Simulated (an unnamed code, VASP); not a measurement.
Two plane-wave programs on CdO (Monteponite)

File INCAR:

```
SYSTEM = CdO
PREC = Accurate
ENCUT = 520
EDIFF = 1E-6
ISMEAR = 0
SIGMA = 0.011
LREAL = .False.
LASPH = .True.
NELM = 100
ALGO = Fast
ISIF = 2
LWAVE = .False.
LCHARG = .True.
GGA = PE
LELF = .True.
LVHAR = .True.
```

KPOINTS

```
Automatic mesh
0
Gamma
  10 10 10
  0 0 0
```

File POSCAR:

```
CdO
1.0
    0.0000000000      2.3495000000      2.3495000000
    2.3495000000      0.0000000000      2.3495000000
    2.3495000000      2.3495000000      0.0000000000
Cd O
1 1
Direct
    0.0000000000      0.0000000000      0.0000000000
    0.5000000000      0.5000000000      0.5000000000
```

input.yaml

```yaml
crystal:
  lattice:
    - [0.0, 2.3495, 2.3495]
    - [2.3495, 0.0, 2.3495]
    - [2.3495, 2.3495, 0.0]
  atoms:
    - { symbol: Cd, position: [0.0, 0.0, 0.0] }
    - { symbol: O, position: [0.5, 0.5, 0.5] }
hamiltonian:
  xc: pbe
  pseudopotentials: { kind: paw }
kpoints:
  mp_grid: { grid: [10, 10, 10] }
scf:
  occupations: { method: gaussian, width: 0.011 }
output:
  forces: true
  stress: true
  eigenvalues: true
```

Alike in both runs: task single point; functional PBE; k mesh 10 × 10 × 10; occupations gaussian, width 0.011 eV; no spin polarisation.

```csv
,VASP,unnamed code
version,VASP 6.6.1,unnamed code
potentials or method,"VASP PAW PBE potentials, release 64 (Cd, O)",unnamed-code PAW
plane-wave cutoff (eV),520,420
valence electrons in the cell,18,26
```

|  | VASP | unnamed code | unnamed code less VASP |
| --- | --- | --- | --- |
| gap on the k mesh at the Fermi level (eV) | none | none | - |
| pressure (GPa) | 7.6 | 6.1 | -1.51 |

A gap of «none» marks a metal or a gap that the smearing closes. The two sets of potentials don't hold the same shells in valence.

Caveats: this crystal is a semiconductor, whose small gap the functional closes, so the metal is an error of the method; the pressure holds a Pulay correction of +0.5 GPa for the finite cutoff (unnamed code).

Time and hardware:

- unnamed code: 0.75 s of wall time on 2 threads of an Arm Neoverse V1, started by `dft run input.yaml --threads 2 --pin off --max-ram 5632MiB --backend cpu --events-out ev --progress --plain --runs-dir out`.

Each time is that of a single run on a shared host, so it is rough. A run may also have computed things that aren't shown. The unnamed code was a development build.
